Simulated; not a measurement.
CaF$_{2}$: energy along a strain

CaF$_{2}$, P4/mmm, a = 3.747 Å, c = 3.020 Å. This isn't the usual stable structure of the compound. The program: PBE, PAW, 420 eV, Γ-centred 6×6×8 mesh on 3 atoms, Gaussian smearing 0.05 eV; no spin polarisation. Cell vectors (Å): 3.747 0.000 0.000; 0.000 3.747 0.000; 0.000 0.000 3.020. The cell is strained by x per cent times the pattern (0 0 1 0 0 0) in the order xx yy zz yz xz xy (engineering shears), with fractional coordinates held. y is the free energy over the start, V0 = 14.133 Å³/atom.

```tsv
x (%)	y (meV/atom)
-6.00	?
-4.50	20.02
-3.00	8.69
-1.50	2.15
0.00	0.00
1.50	2.11
3.00	8.19
4.50	17.99
5.25	24.23
6.00	31.33
```

Fit y = c2 x² + c3 x³ to the other rows, get the stiffness along the pattern, and predict the missing energy.

Least squares on the rows shown. y = 0.93785 x² − 0.011186 x³. The clamped-ion stiffness p·C·p = 2 × 9.378 eV × 160.2 / 14.133 Å³ = 213 GPa, which is C33 in these axes. At x = -6.00 the fit asked for gives 36.18 meV/atom. The run gave 36.39 meV/atom, so the fit is 0.21 meV/atom too low, 0.58 % of the span of the series, against an rms of 0.03 meV/atom on the fitted rows. The row lies outside the fitted range. With a term in x⁴ added, a fit to the same known rows predicts 36.10 meV/atom, further off still.

Cost: 10 runs of about 0.82 core-minutes in all, on AMD EPYC 7571 (shared hosts).